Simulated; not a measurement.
Wanted: the native input for a run.

| Quantity | Value |
| --- | --- |
| Task | single point |
| Functional | PBE |
| Potentials or basis | built-in PAW |
| Cutoff | 420 eV (not typed: the program's choice for these potentials) |
| k mesh | 8 × 8 × 8 |
| Occupations | gaussian, width 0.014 eV |
| Spin | no spin polarisation |

The system is BiSe.

```
Bi Se
1.0
     0.00000    2.99500    2.99500
     2.99500    0.00000    2.99500
     2.99500    2.99500    0.00000
Bi Se
1 1
Direct
  0.00000 0.00000 0.00000
  0.50000 0.50000 0.50000
```

Measurements of this composition are mostly on another form, of space group No. 164.

These files were run (other wordings do the same):

input.yaml

```yaml
crystal:
  lattice:
    - [0.0, 2.995, 2.995]
    - [2.995, 0.0, 2.995]
    - [2.995, 2.995, 0.0]
  atoms:
    - { symbol: Bi, position: [0.0, 0.0, 0.0] }
    - { symbol: Se, position: [0.5, 0.5, 0.5] }
hamiltonian:
  xc: pbe
  pseudopotentials: { kind: paw }
kpoints:
  mp_grid: { grid: [8, 8, 8] }
scf:
  occupations: { method: gaussian, width: 0.014 }
output:
  forces: true
  stress: true
  eigenvalues: true
```

Potentials or basis: built-in PAW.

The run is started by

```sh
$ dft run input.yaml --threads 2 --pin off --max-ram 5632MiB --backend cpu --events-out ev --progress --plain --runs-dir out
```

It gave:

```yaml
Pressure: 5.9 GPa
Band_gap_on_the_k_mesh: none (metal or under the smearing width)
```

Caveat: spin-orbit coupling is left out, which moves the levels of the heavy elements.

Run time: 0.62 s on 2 threads of Intel(R) Xeon(R) 6975P-C (Granite Rapids), on a shared host, peak memory 0.39 GiB.
